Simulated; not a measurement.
# Relaxing WO₃

Theory: DFT PBE+U, scalar-relativistic, plane waves, PAW. Run with 420 eV cutoff, 6×6×8 k-mesh, Gaussian smearing of 0.02 eV, no spin polarisation, U_eff W 6.2 eV on d shells.

What was changed: relaxed at 8 GPa.

Spin–orbit coupling is left out, which can shift energies with elements as heavy as these.

Other phases may be more stable at this pressure.

Command:

```bash
dft run input.yaml --threads 2 --pin off --max-ram 5120MiB --backend cpu --events-out ev --progress --plain --runs-dir out
```

Input:

```yaml
crystal:
  lattice:
    - [7.3354125323, 0.0, 0.0]
    - [-3.6677062661, 6.3526536002, 0.0]
    - [0.0, 0.0, 3.7773439216]
  atoms:
    - { symbol: W, position: [0.5, 0.5, 0.0] }
    - { symbol: W, position: [0.0, 0.5, 0.0] }
    - { symbol: W, position: [0.5, 0.0, 0.0] }
    - { symbol: O, position: [0.2132995267, 0.4265990535, 0.0] }
    - { symbol: O, position: [0.5734009465, 0.7867004733, 0.0] }
    - { symbol: O, position: [0.7867004733, 0.5734009465, 0.0] }
    - { symbol: O, position: [0.7867004733, 0.2132995267, 0.0] }
    - { symbol: O, position: [0.0, 0.5, 0.5] }
    - { symbol: O, position: [0.5, 0.0, 0.5] }
    - { symbol: O, position: [0.5, 0.5, 0.5] }
    - { symbol: O, position: [0.2132995267, 0.7867004733, 0.0] }
    - { symbol: O, position: [0.4265990535, 0.2132995267, 0.0] }
basis:
  ecutwfc: 420
kpoints:
  mp_grid: { grid: [6, 6, 8] }
hamiltonian:
  xc: pbe
  hubbard: { sites: [{ species: W, l: d, u_eff: 6.2 }] }
scf:
  occupations: { method: gaussian, width: 0.02 }
output:
  forces: true
  stress: true
  eigenvalues: true
  write_density: true
  write_potential: true
  elf: true
  volumetric_format: npy
relax:
  adjacent_minimum: "off"
  f_tol: 0.008
  max_steps: 50
  cell: { stress_tol: 0.08, p_target: 8.0 }
```

F is the free energy. Steps run on the plane waves of an earlier cell, but the last one, and at times one on the way, on a freshly chosen basis, so a repeated geometry can differ a little in energy. The relaxation lowers the enthalpy F + PV at the target pressure, so F itself can rise.

Steps:

```tsv
step	F − F(1) (eV)	largest force component (eV/Å)	V (Å³/atom)	P (GPa)
1	0.0000	0.257	14.668	9.20
2	-0.0178	0.003	14.672	7.99
3	-0.0184	0.000	14.673	8.00
4	-0.0188	0.000	14.673	8.00
```

Relaxed structure:

```cif
data_structure
_symmetry_space_group_name_H-M 'P 1'
_symmetry_Int_Tables_number 1
_cell_length_a 7.3302
_cell_length_b 7.3302
_cell_length_c 3.7840
_cell_angle_alpha 90.000
_cell_angle_beta 90.000
_cell_angle_gamma 120.000
_cell_volume 176.08
loop_
_atom_site_label
_atom_site_type_symbol
_atom_site_fract_x
_atom_site_fract_y
_atom_site_fract_z
_atom_site_occupancy
W1 W 0.50000 0.50000 0.00000 1
W2 W 0.00000 0.50000 0.00000 1
W3 W 0.50000 0.00000 0.00000 1
O1 O 0.21173 0.42345 0.00000 1
O2 O 0.57655 0.78827 0.00000 1
O3 O 0.78827 0.57655 0.00000 1
O4 O 0.78827 0.21173 0.00000 1
O5 O 0.00000 0.50000 0.50000 1
O6 O 0.50000 0.00000 0.50000 1
O7 O 0.50000 0.50000 0.50000 1
O8 O 0.21173 0.78827 0.00000 1
O9 O 0.42345 0.21173 0.00000 1
```

It takes space group P6/mmm (No. 191, hexagonal). Conventional cell: a = 7.330 Å, b = 7.330 Å, c = 3.784 Å, α = 90.00°, β = 90.00°, γ = 120.00°. Around W (site symmetry mmm) lie 6 O at 1.89 to 1.90 Å. O (site symmetry mm2) has 2 W at 1.90 Å as nearest neighbours. Around O (site symmetry mmm) lie 2 W at 1.89 Å.

The run converged. Time: 2.3 min on 2 threads of Intel(R) Xeon(R) Processor @ 2.50GHz (Skylake/Cascade Lake), with other jobs on the host, peak memory 0.86 GiB.